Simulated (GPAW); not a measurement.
# SnP (Fm-3m) in GPAW: convergence with k mesh

Aim: find how far k mesh must go before the results for SnP settle, at PBE+D3(BJ). This setting moves, with any that are tied to it; all else stays.

Program: GPAW 26.7.0. These are calculated values, not measurements. Logs are shortened: lines on timing, memory, paths and dates and some standing lists are left out, and cuts for length are marked. The log counts tension as positive stress, the text compression.

**1. The crystal as given**

Symmetry: Fm-3m, No. 225, cubic system. Conventional cell: a = 5.559 Å, b = 5.559 Å, c = 5.559 Å, α = 90.00°, β = 90.00°, γ = 90.00°. Around Sn (site symmetry m-3m) lie 6 P at 2.78 Å. Around P (site symmetry m-3m) lie 6 Sn at 2.78 Å.

The cell comes from a database or a generator and needn't be the stable form of this composition.

**2. With k mesh 2 × 2 × 2**

run.py

```python
import json
import numpy as np
from ase import Atoms
from ase.calculators.mixing import SumCalculator
from ase.constraints import FixSymmetry
from ase.io import read, write
from ase.optimize import BFGS
from dftd3.ase import DFTD3
from phonopy import Phonopy
from phonopy.structure.atoms import PhonopyAtoms
from gpaw import GPAW

atoms = read('POSCAR')

calc = GPAW(mode='lcao',
            h=0.16,
            basis='dzp',
            xc='PBE',
            kpts={'size': (2, 2, 2), 'gamma': True},
            occupations={'name': 'fermi-dirac', 'width': 0.05},
            convergence={'density': 1e-06},
            maxiter=150,
            txt='gpaw.txt')
atoms.calc = SumCalculator([calc, DFTD3(method='pbe', damping='d3bj')])
atoms.set_constraint(FixSymmetry(atoms))
BFGS(atoms, trajectory='relax.traj', logfile='-').run(fmax=0.005, steps=40)
atoms.set_constraint()
energy = atoms.get_potential_energy()
forces = atoms.get_forces()
calc.write('gs.gpw')
write('result.traj', atoms)
print('Cell:', atoms.cell.cellpar().round(4))
print(atoms.get_scaled_positions().round(5))

def force_constants(scale):
    unit = PhonopyAtoms(symbols=atoms.get_chemical_symbols(), cell=atoms.cell[:] * scale**(1 / 3),
                        scaled_positions=atoms.get_scaled_positions())
    ph = Phonopy(unit, supercell_matrix=np.diag([1, 1, 1]), primitive_matrix=np.eye(3), symprec=1e-4)
    ph.generate_displacements(distance=0.01)
    forces = []
    for i, sc in enumerate(ph.supercells_with_displacements):
        a = Atoms(sc.symbols, cell=sc.cell, scaled_positions=sc.scaled_positions, pbc=True)
        c = GPAW(mode='lcao',
                 h=0.16,
                 basis='dzp',
                 xc='PBE',
                 kpts={'size': (2, 2, 2), 'gamma': True},
                 occupations={'name': 'fermi-dirac', 'width': 0.05},
                 convergence={'density': 1e-06},
                 maxiter=150,
                 txt=f'disp-{scale:.3f}-{i:02d}.txt')
        a.calc = SumCalculator([c, DFTD3(method='pbe', damping='d3bj')])
        f = a.get_forces()
        forces.append(f - f.mean(axis=0))
        print(f'displacement {i}: drift', f.mean(axis=0).round(5), flush=True)
    ph.forces = forces
    ph.produce_force_constants()
    ph.symmetrize_force_constants()
    return ph

qpoints = [[0.0, 0.0, 0.0]]
results = {}
for scale in [1.0]:
    ph = force_constants(scale)
    ph.run_qpoints(qpoints)
    nu = ph.qpoints.frequencies * 33.35641  # THz to cm^-1
    results[f'{scale:.3f}'] = nu.tolist()
    for qp, f in zip(qpoints, nu):
        print(scale, np.round(qp, 4), f.round(2))
json.dump(results, open('phonons.json', 'w'))
```

POSCAR

```
SnP
1.0
    0.0000000000      2.7793363473      2.7793363473
    2.7793363473      0.0000000000      2.7793363473
    2.7793363473      2.7793363473      0.0000000000
Sn P
1 1
Direct
    0.5000000000      0.5000000000      0.5000000000
    0.0000000000      0.0000000000      0.0000000000
```

Potentials or basis: GPAW PAW data sets (gpaw-data 1.2.1), lcao:dzp.

The run is started by

```
OMP_NUM_THREADS=1 python run.py
```

gpaw.txt:

```text
__  _  _
 | _ |_)|_||  |
 |__||  | ||/\| - 26.7.0

Input parameters:
  mode=LCAO(),
  basis={'default': 'dzp'},
  convergence={'density': 1e-06},
  h=0.16,
  kpts=MonkhorstPack(size=(2, 2, 2), gamma=True),
  maxiter=150,
  occupations=Occupations(name='fermi-dirac', width=0.05),
  xc=XC(name='PBE')

                Sn

       P

Atoms  # Å, Bohr magnetons
|   | symbol |         x |         y |        z |    initial magnetic moments |
|---|--------|-----------|-----------|----------|-----------------------------|
| 0 |     Sn |  2.779336 |  2.779336 | 2.779336 | ( 0.0000,  0.0000,  0.0000) |
| 1 |      P | -0.000000 | -0.000000 | 0.000000 | ( 0.0000,  0.0000,  0.0000) |

Unit cell  # Å
| periodic |        x |        y |        z |  lengths |    angles |
|----------|----------|----------|----------|----------|-----------|
|      yes | 0.000000 | 2.779336 | 2.779336 | 3.930575 | 60.000000 |
|      yes | 2.779336 | 0.000000 | 2.779336 | 3.930575 | 60.000000 |
|      yes | 2.779336 | 2.779336 | 0.000000 | 3.930575 | 60.000000 |

Number of symmetries: 48
Symmetry operations  # r_c * U_cc + t_c -> r_c
|    | kind |            matrix            |
|----|------|------------------------------|
|  0 |  σ   |  1, 0, 0,  1, 0,-1,  1,-1, 0 |
|  1 |  C2  |  1, 0, 0,  1,-1, 0,  1, 0,-1 |
|  2 |  E   |  1, 0, 0,  0, 1, 0,  0, 0, 1 |
|  3 |  σ   |  1, 0, 0,  0, 0, 1,  0, 1, 0 |
|  4 |  C4  |  1, 0,-1,  1, 0, 0,  1,-1, 0 |
|  5 |  S6  |  1, 0,-1,  1,-1, 0,  1, 0, 0 |
|  6 |  σ   |  1, 0,-1,  0, 1,-1,  0, 0,-1 |
|  7 |  C3  |  1, 0,-1,  0, 0,-1,  0, 1,-1 |
|  8 |  S6  |  1,-1, 0,  1, 0, 0,  1, 0,-1 |
|  9 |  C4  |  1,-1, 0,  1, 0,-1,  1, 0, 0 |
| 10 |  C3  |  1,-1, 0,  0,-1, 1,  0,-1, 0 |
| 11 |  σ   |  1,-1, 0,  0,-1, 0,  0,-1, 1 |
| 12 |  σ   |  0, 1, 0,  1, 0, 0,  0, 0, 1 |
| 13 |  C4  |  0, 1, 0,  0, 1,-1, -1, 1, 0 |
| 14 |  C3  |  0, 1, 0,  0, 0, 1,  1, 0, 0 |
| 15 |  S6  |  0, 1, 0, -1, 1, 0,  0, 1,-1 |
| 16 |  C2  |  0, 1,-1,  1, 0,-1,  0, 0,-1 |
[... 17 lines left out ...]
| 34 |  S4  |  0,-1, 0,  0,-1, 1,  1,-1, 0 |
| 35 |  C2  |  0,-1, 0, -1, 0, 0,  0, 0,-1 |
| 36 |  C2  | -1, 1, 0,  0, 1, 0,  0, 1,-1 |
[... 331 lines left out ...]
  Pratt-step length: 0.05
  Maximum mixing coefficient: 0.75
  Old densities: 10
  SVD Regularization: 0.005
  Good broyden scale: 1.0
  Trust region scale: 1.0
  Backstep threshold: 4.0
  History deletion threshold: 6.0
  Fourier metric: weight=20.0, sigma=0.015

occupation numbers:
  Fermi-Dirac:
    width: 0.0500  # eV

FastPoissonSolver using
    Stencil: 12*3+1=37 point O(h^6) finite-difference Laplacian
    FFT axes: [np.int64(0), np.int64(1), np.int64(2)]
    FST axes: []

xc functional:
  name: PBE with 2 nearest neighbor stencil
interpolation: tri-quintic # 5. degree polynomial

convergence criteria:
- Maximum integral of absolute [dens]ity change: 1e-06 electrons / valence electron
- Maximum [total energy] change in last 3 cyles: 0.0005 eV / valence electron
- Maximum integral of absolute [eigenst]ate change: 4e-08 eV^2 / valence electron
maximum number of iterations: 150

SCF iterations
|iter     | |      energy | eigst |  dens |
|---------|-|-------------|-------|-------|
|iter:   1| |   -7.825613 |      c|       |
|iter:   2| |   -7.697067 |      c| -1.08 |
|iter:   3| |   -7.219093 |      c| -1.12 |
|iter:   4| |   -7.223656 |      c| -1.80 |
|iter:   5| |   -7.225110c|      c| -2.16 |
|iter:   6| |   -7.225115c|      c| -3.38 |
|iter:   7| |   -7.225116c|      c| -3.84 |
|iter:   8| |   -7.225116c|      c| -5.19 |
|iter:   9| |   -7.225116c|      c| -6.12c|

Converged in 9 steps
Energy contributions relative to reference atoms: (reference = -177313.606966)

Energy contributions:
  Kinetic:          28.006922
  Coulomb:         -23.064976
  Zero:              0.067572
  External:          0.000000
  Xc:              -12.234635
  Entropy:          -0.000000
  Spinorbit:         0.000000
  ----------------------------
  Free energy:      -7.225116
  Extrapolated:     -7.225116

dipole moment: (0.000000, 0.000000, -15.052354)  # |e|*Ang

Fermi level: 8.097
Eigenvalues  # (at kpt = [0.000, 0.000, 0.000])
| band index |      eig [eV] | occ [0-2] |
|------------|---------------|-----------|
|          0 |       -14.491 |     2.000 |
|        ... |               |           |
|          2 |       -14.489 |     2.000 |
|          3 |       -14.480 |     2.000 |
|          4 |       -14.480 |     2.000 |
|          5 |        -5.299 |     2.000 |
|          6 |         6.144 |     2.000 |
|          7 |         6.801 |     2.000 |
|          8 |         6.801 |     2.000 |
|          9 |         6.801 |     2.000 |
|         10 |        13.633 |     0.000 |
|         11 |        13.633 |     0.000 |
|         12 |        13.633 |     0.000 |

No gap
No difference between direct/indirect transitions

Forces  # eV/Ang
|        x |        y |        z |
|----------|----------|----------|
|  0.00000 |  0.00000 |  0.00000 |  # Sn   0
| -0.00000 | -0.00000 | -0.00000 |  # P    1

# Writing to gs.gpw (mode='')
```

disp-1.000-00.txt:

```text
__  _  _
 | _ |_)|_||  |
 |__||  | ||/\| - 26.7.0

Input parameters:
  mode=LCAO(),
  basis={'default': 'dzp'},
  convergence={'density': 1e-06},
  h=0.16,
  kpts=MonkhorstPack(size=(2, 2, 2), gamma=True),
  maxiter=150,
[... 375 lines left out ...]
|          3 |       -14.480 |     2.000 |
|          4 |       -14.480 |     2.000 |
|          5 |        -5.300 |     2.000 |
|          6 |         6.144 |     2.000 |
|          7 |         6.800 |     2.000 |
|          8 |         6.801 |     2.000 |
|          9 |         6.801 |     2.000 |
|         10 |        13.629 |     0.000 |
|         11 |        13.630 |     0.000 |
|         12 |        13.634 |     0.000 |

No gap
No difference between direct/indirect transitions

Forces  # eV/Ang
|       x |        y |        z |
|---------|----------|----------|
| 0.00000 |  0.08278 |  0.08278 |  # Sn   0
| 0.00000 | -0.07861 | -0.07861 |  # P    1
```

It took 51 s on 1 thread of Arm Neoverse V1, shared host; peak memory 0.31 GiB.

Results:

| Item | Value |
| --- | --- |
| Free energy | -8.0381 eV |
| Band gap on the k mesh | none (metal or under the smearing width) |
| Highest phonon frequency at Γ | 0 cm⁻¹ |
| Most unstable mode | 353i cm⁻¹ |
| Dispersion energy per atom | -0.406 eV |

**3. With k mesh 3 × 3 × 3**

run.py: that of step 2 with these lines changed.

```diff
@@ -18,3 +18,3 @@
             xc='PBE',
-            kpts={'size': (2, 2, 2), 'gamma': True},
+            kpts={'size': (3, 3, 3), 'gamma': True},
             occupations={'name': 'fermi-dirac', 'width': 0.05},
@@ -47,3 +47,3 @@
                  xc='PBE',
-                 kpts={'size': (2, 2, 2), 'gamma': True},
+                 kpts={'size': (3, 3, 3), 'gamma': True},
                  occupations={'name': 'fermi-dirac', 'width': 0.05},
```

POSCAR is that of step 2.

Potentials or basis: GPAW PAW data sets (gpaw-data 1.2.1), lcao:dzp.

The run is started by

```
OMP_NUM_THREADS=1 python run.py
```

Run time: 67 s. Hardware: 1 thread of Arm Neoverse V1, shared host; peak memory 0.31 GiB.

Results:

- Free energy: -9.5404 eV
- Band gap on the k mesh: none (metal or under the smearing width)
- Highest phonon frequency at Γ: 151 cm⁻¹
- Dispersion energy per atom: -0.406 eV

**4. With k mesh 4 × 4 × 4**

run.py: that of step 3 with these lines changed.

```diff
@@ -18,3 +18,3 @@
             xc='PBE',
-            kpts={'size': (3, 3, 3), 'gamma': True},
+            kpts={'size': (4, 4, 4), 'gamma': True},
             occupations={'name': 'fermi-dirac', 'width': 0.05},
@@ -47,3 +47,3 @@
                  xc='PBE',
-                 kpts={'size': (3, 3, 3), 'gamma': True},
+                 kpts={'size': (4, 4, 4), 'gamma': True},
                  occupations={'name': 'fermi-dirac', 'width': 0.05},
```

POSCAR is that of step 3.

The run is started by

```
OMP_NUM_THREADS=1 python run.py
```

It took 2.2 min on 1 thread of Arm Neoverse V1, shared host; peak memory 0.31 GiB.

The run converged. Its results:

```yaml
Free_energy: -9.8300 eV
Band_gap_on_the_k_mesh: none (metal or under the smearing width)
Highest_phonon_frequency_at_Γ: 131 cm⁻¹
Dispersion_energy_per_atom: -0.406 eV
```

**5. With k mesh 5 × 5 × 5**

run.py: that of step 4 with these lines changed.

```diff
@@ -18,3 +18,3 @@
             xc='PBE',
-            kpts={'size': (4, 4, 4), 'gamma': True},
+            kpts={'size': (5, 5, 5), 'gamma': True},
             occupations={'name': 'fermi-dirac', 'width': 0.05},
@@ -47,3 +47,3 @@
                  xc='PBE',
-                 kpts={'size': (4, 4, 4), 'gamma': True},
+                 kpts={'size': (5, 5, 5), 'gamma': True},
                  occupations={'name': 'fermi-dirac', 'width': 0.05},
```

POSCAR is that of step 4.

The run is started by

```
OMP_NUM_THREADS=1 python run.py
```

It took 3.1 min on 1 thread of Arm Neoverse V1, shared host; peak memory 0.34 GiB.

Results (log left out):

| Property | Result |
| --- | --- |
| Free energy | -9.7518 eV |
| Band gap on the k mesh | none (metal or under the smearing width) |
| Highest phonon frequency at Γ | 122 cm⁻¹ |
| Dispersion energy per atom | -0.406 eV |

**6. With k mesh 6 × 6 × 6**

run.py: that of step 5 with these lines changed.

```diff
@@ -18,3 +18,3 @@
             xc='PBE',
-            kpts={'size': (5, 5, 5), 'gamma': True},
+            kpts={'size': (6, 6, 6), 'gamma': True},
             occupations={'name': 'fermi-dirac', 'width': 0.05},
@@ -47,3 +47,3 @@
                  xc='PBE',
-                 kpts={'size': (5, 5, 5), 'gamma': True},
+                 kpts={'size': (6, 6, 6), 'gamma': True},
                  occupations={'name': 'fermi-dirac', 'width': 0.05},
```

POSCAR is that of step 5.

Potentials or basis: GPAW PAW data sets (gpaw-data 1.2.1), lcao:dzp.

The run is started by

```
OMP_NUM_THREADS=1 python run.py
```

It took 5 min on 1 thread of Arm Neoverse V1, shared host; peak memory 0.32 GiB.

Results (log left out):

```yaml
Free_energy: -9.7443 eV
Band_gap_on_the_k_mesh: none (metal or under the smearing width)
Highest_phonon_frequency_at_Γ: 133 cm⁻¹
Dispersion_energy_per_atom: -0.406 eV
```

**7. Summary**

```
   k mesh  energy less the tightest run, at zero smearing (meV/atom)  highest phonon frequency (cm⁻¹)  SCF cycles  CPU time (s)  peak memory (GiB)
2 × 2 × 2                                                     851.32                                0           9            51               0.31
3 × 3 × 3                                                     112.97                              151           9            67               0.31
4 × 4 × 4                                                     -42.69                              131           9           130               0.31
5 × 5 × 5                                                      -3.22                              122           9           180               0.34
6 × 6 × 6                                                       0.00                              133           9           300               0.32
```

Not settled before the last step: the energy (to 1 meV/atom), the highest phonon frequency (to 2 cm⁻¹). Meshes of other sizes hit other points, so gaps and Fermi surfaces needn't settle smoothly. The tightest run that finished is the yardstick and may itself not be fully converged.

Caveats: the basis of atomic orbitals isn't converged, which shifts pressures, moduli and gaps.
